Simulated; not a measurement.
The system is MgSe.

```
Se Mg
1.0
     0.00000    2.72550    2.72550
     2.72550    0.00000    2.72550
     2.72550    2.72550    0.00000
Se Mg
1 1
Direct
  0.50000 0.50000 0.50000
  0.00000 0.00000 0.00000
```

Program: an electronic-structure code. Alike in all runs: potentials or basis all-electron LAPW, scalar-relativistic; no spin polarisation; cell as given.

Order these runs on this cell by their band gap on the k mesh, lowest first.
A. level PBE; k mesh 5 × 5 × 5; cutoff (eV) 174; smearing fermi-dirac 0.02 eV; basis error allowed 0.002 eV/atom
B. level PBE; k mesh 8 × 8 × 8; cutoff (eV) 192; smearing gaussian 0.1 eV; basis error allowed 0.001 eV/atom
C. level r2SCAN; k mesh 8 × 8 × 8; cutoff (eV) 192; smearing fermi-dirac 0.05 eV; basis error allowed 0.001 eV/atom

B (1.82 eV), A (2.22 eV), C (2.50 eV).

Caveats: an odd mesh through Γ misses points on the zone boundary, where band edges often lie (some runs).

Not every run made on this cell is shown here.

Time and hardware: 3 timed runs behind this (inputs of 2 atoms) took 1.7 to 3.7 s of wall time each, on one thread of various AMD EPYC, Arm Neoverse and Intel Xeon processors. The hosts were shared with other jobs. The program was a development build.
